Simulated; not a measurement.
Wanted: the native input for a run.

```yaml
Task: single point
Functional: PBE
Potentials_or_basis: built-in PAW
Cutoff: "420 eV (not typed: the program's choice for these potentials)"
k_mesh: 7 × 7 × 4
Occupations: gaussian, width 0.015 eV
Spin: no spin polarisation
```

The system is BiClO.

```
Bi Cl O
1.0
     3.88551    0.00000    0.00000
     0.00000    3.88551    0.00000
     0.00000    0.00000    7.34890
Bi Cl O
2 2 2
Direct
  0.00000 0.50000 0.67096
  0.50000 0.00000 0.32904
  0.50000 0.00000 0.85280
  0.00000 0.50000 0.14720
  0.50000 0.50000 0.50000
  0.00000 0.00000 0.50000
```

One way to write it, as run:

input.yaml

```yaml
crystal:
  lattice:
    - [3.88551, 0.0, 0.0]
    - [0.0, 3.88551, 0.0]
    - [0.0, 0.0, 7.3489]
  atoms:
    - { symbol: Bi, position: [0.0, 0.5, 0.67096] }
    - { symbol: Bi, position: [0.5, 0.0, 0.32904] }
    - { symbol: Cl, position: [0.5, 0.0, 0.8528] }
    - { symbol: Cl, position: [0.0, 0.5, 0.1472] }
    - { symbol: O, position: [0.5, 0.5, 0.5] }
    - { symbol: O, position: [0.0, 0.0, 0.5] }
hamiltonian:
  xc: pbe
  pseudopotentials: { kind: paw }
kpoints:
  mp_grid: { grid: [7, 7, 4] }
scf:
  occupations: { method: gaussian, width: 0.015 }
output:
  forces: true
  stress: true
  eigenvalues: true
```

Potentials or basis: built-in PAW.

The run is started by

```console
$ dft run input.yaml --threads 2 --pin off --max-ram 5632MiB --backend cpu --events-out ev --progress --plain --runs-dir out
```

It gave:

```json
{
  "Pressure": "4.2 GPa",
  "Largest force": "0.337 eV/Å",
  "Band gap on the k mesh": "2.64 eV, indirect (least direct gap 3.02 eV)"
}
```

Caveat: odd divisions of the mesh miss points on the zone boundary, where band edges often lie, so the gap on the mesh can be too wide; spin-orbit coupling is left out, which as a rule narrows the gap of such compounds by several tenths of an eV.

Run time: 1.2 s on 2 threads of AMD EPYC 9R45 96-Core Processor (Zen 5), with other jobs on the host, peak memory 0.48 GiB.
